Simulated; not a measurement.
# NiS: the cost of one run

Method: DFT PBE with spin–orbit coupling, plane waves, PAW.

5 further runs of the same task are left out: 4 that didn't finish, 1 set aside as unsound or not needed.

## 1. Starting point

Symmetry: P6_3/mmc, No. 194, hexagonal system. Conventional cell: a = 3.491 Å, b = 3.491 Å, c = 5.266 Å, α = 90.00°, β = 90.00°, γ = 120.00°. Ni (site symmetry -3m) is surrounded by 6 S at 2.41 Å and 2 Ni at 2.63 Å. S (site symmetry -6m2) is surrounded by 6 Ni at 2.41 Å.

Coordinates:

```cif
data_structure
_symmetry_space_group_name_H-M 'P6_3/mmc'
_symmetry_Int_Tables_number 194
_cell_length_a 3.4908
_cell_length_b 3.4908
_cell_length_c 5.2660
_cell_angle_alpha 90.000
_cell_angle_beta 90.000
_cell_angle_gamma 120.000
_cell_volume 55.57
loop_
_atom_site_label
_atom_site_type_symbol
_atom_site_symmetry_multiplicity
_atom_site_Wyckoff_symbol
_atom_site_fract_x
_atom_site_fract_y
_atom_site_fract_z
_atom_site_occupancy
Ni1 Ni 2 a 0.00000 0.00000 0.00000 1
S1 S 2 c 0.33333 0.66667 0.25000 1
```

Origin of the cell: volume kept, shape and atoms relaxed. An earlier run on this cell at PBE, without spin–orbit coupling gave -3.59 GPa at 13.893 Å³/atom (12×12×6 mesh), a metal on this mesh, moments in the atoms' spheres Ni 0.49, -0.49 μB. The cell is stretched at this level. The large moments point both ways and cancel.

## 2. Spin-orbit coupling, moments along [0, 0, 1]

The input, input.yaml:

```yaml
crystal:
  lattice:
    - [3.4907739469, 0.0, 0.0]
    - [-1.7453869734, 3.0230989169, 0.0]
    - [0.0, 0.0, 5.2660131998]
  atoms:
    - { symbol: Ni, position: [0.0, 0.0, 0.0122852752], spin: 0.53, spin_axis: [0.0, 0.0, 1.0] }
    - { symbol: Ni, position: [0.0, 0.0, 0.5122480341], spin: 0.53, spin_axis: [0.0, 0.0, -1.0] }
    - { symbol: S, position: [0.3333333333, 0.6666666667, 0.2627274516] }
    - { symbol: S, position: [0.6666666667, 0.3333333333, 0.7627392391] }
basis:
  ecutwfc: 420
  ecutrho_ratio: 4
kpoints:
  mp_grid: { grid: [12, 12, 6] }
hamiltonian:
  xc: pbe
scf:
  occupations: { method: gaussian, width: 0.05 }
  lower_state_search: "off"
  convergence: { dr2_threshold: 1.0e-09 }
output:
  forces: true
  stress: true
  eigenvalues: true
  populations: true
magnetization:
  noncollinear: true
  spin_orbit: true
checkpoint:
  read: start.run
  write: ck
  compress: false
  write_wavefunctions: false
  write_every: 100000
```

start.run holds the state of a PBE run on this cell.

Command:

```sh
dft run input.yaml --threads 4 --pin off --max-ram 9216MiB --backend cpu --events-out ev --progress --plain --runs-dir out
```

What time and memory should one allow on 4 threads of Arm Neoverse V2, shared host?

About 60 s, with a peak of 1.2 GiB.
